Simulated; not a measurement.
# PdSe₂O₅: which input changes reach the field gradients?

Cell: a computed structure from the Materials Project (it need not be an observed phase).

```cif
data_PdSe2O5
_symmetry_space_group_name_H-M 'C2/c'
_symmetry_Int_Tables_number 15
_cell_length_a 12.2748
_cell_length_b 5.6874
_cell_length_c 7.1467
_cell_angle_alpha 90.000
_cell_angle_beta 106.891
_cell_angle_gamma 90.000
loop_
_atom_site_label
_atom_site_type_symbol
_atom_site_symmetry_multiplicity
_atom_site_Wyckoff_symbol
_atom_site_fract_x
_atom_site_fract_y
_atom_site_fract_z
Pd Pd 4 a 0.0000 0.0000 0.5000
Se Se 8 f 0.3621 0.0952 0.6831
O7 O 8 f 0.3723 0.7269 0.3765
O11 O 4 e 0.5000 0.0438 0.2500
O13 O 8 f 0.3724 0.2719 0.4973
```

One atom of each set is listed; the run and its k-mesh use a cell of 16 atoms with edges of 6.76, 6.76, 7.15 Å.

Reference run. The numbers come from a DFT calculation (PBE, plane waves and PAW, scalar-relativistic, 420 eV cutoff, Γ-centred 4×4×3 k-points, Fermi–Dirac smearing 0.02 eV).

It gives V_zz (10²¹ V/m²) Se -36.4 (η 0.32), Pd -23.8 (η 0.03), O11 16.44 (η 0.66), among others. Each of these runs changes the input as listed (caps on SCF iterations aside):

A. hamiltonian.pseudopotentials: {kind: paw} → {kind: paw, source: dft}
B. total_charge: not typed → -1; scf.eigensolver.kind: not typed → davidson; basis.precision: not typed → f64; scf.occupations.width: 0.02 → not typed; scf.occupations.method: fermi_dirac → tetrahedron

Problem. Which of these changes matter for the gradients?

Solution. 

```json
{"run": "A", "Se V_zz (η)": "-36.9 (0.35)", "Pd V_zz (η)": "-23.0 (0.04)", "O11 V_zz (η)": "16.39 (0.66)", "largest change of a gradient tensor, all atoms": "0.86", "note": "converged; another set of PAW files; cutoff taken 930 eV"}
{"run": "B", "Se V_zz (η)": "-35.1 (0.49)", "Pd V_zz (η)": "-11.83 (0.07)", "O11 V_zz (η)": "16.01 (0.66)", "largest change of a gradient tensor, all atoms": "12.30", "note": "converged; cell charge -1 on a uniform background; no gap left; odd number of electrons without spin polarisation"}
```

Run B moves them most, on Pd (V_zz from -23.8 to -11.83).

Run B changes total_charge, basis.precision, scf.occupations together, so the table can't tell their shares apart.

On the reference run: At this cell the principal stresses reach 5 GPa in size with PBE, which can matter for small gradients. The largest force is 0.4 eV/Å, so the atoms aren't at the calculated equilibrium and relaxing them would move these values. Without spin–orbit coupling (the program notes it for Pd) the gradients can shift by some per cent, and by up to a factor of two, as the program warns. With these PAW files V_zz is typically within 2 to 3 % of all-electron values, but misses above 10 % occur on Pd.

Run times: 3 timed runs behind this (inputs of 16 atoms) took 40 s to 2.4 min of wall time each, on one thread of Arm Neoverse V1. Launch command: `dft run input.yaml --threads 1 --pin off --max-ram 2560MiB --backend cpu --events-out ev --progress --plain --runs-dir out`. The hosts were shared, and the program was a development build.
